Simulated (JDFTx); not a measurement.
Runs of JDFTx 1.7.0 (patched build) on Ni. It takes space group Fm-3m (No. 225, cubic). Conventional cell: a = 3.475 Å, b = 3.475 Å, c = 3.475 Å, α = 90.00°, β = 90.00°, γ = 90.00°. Ni (site symmetry m-3m) has 12 Ni at 2.46 Å as nearest neighbours. 

```csv
task,level,fixed moment (μB),cell,further solve for the empty bands,pressure (GPa),moment (μB)
single point,PBE,4.0,as given,yes,166.8,4.00
single point,PBE,0.0,as given,yes,6.9,0.00
single point,PBE,3.0,as given,yes,94.9,3.00
relaxation of cell and atoms,PBE+D3,-,relaxed,no,0.0,(a)
single point,PBE,1.0,as given,yes,11.8,1.00
```

Alike in all rows: potentials or basis PseudoDojo-SR-PBE-0.5-standard with smoothed tails; spin collinear, ferromagnetic start; k mesh 13 × 13 × 13; cutoff (eV) 1333; smearing fermi-dirac 0.05 eV.

Task: Estimate the missing entries.

Result: (a) 0.63.

Caveats: the total moment is fixed, so each spin has its own Fermi level (some runs); the moment is held away from its start (some runs); the pressure on the cell as given is tens of GPa (some runs); pairwise dispersion overbinds metals, which lowers pressure and volume (some runs).

Wall-clock times: PBE single point (4 runs), 48 to 59 s each on one thread of Intel Xeon 6975P-C (Granite Rapids); PBE+D3 cell relaxation, 1.7 min on one thread of Intel Xeon Platinum 8488C (Sapphire Rapids). Launch command: `jdftx -c 1 -i Ni.in -o Ni.out`. Each time covers all that its run computed. The hosts were shared with other jobs.
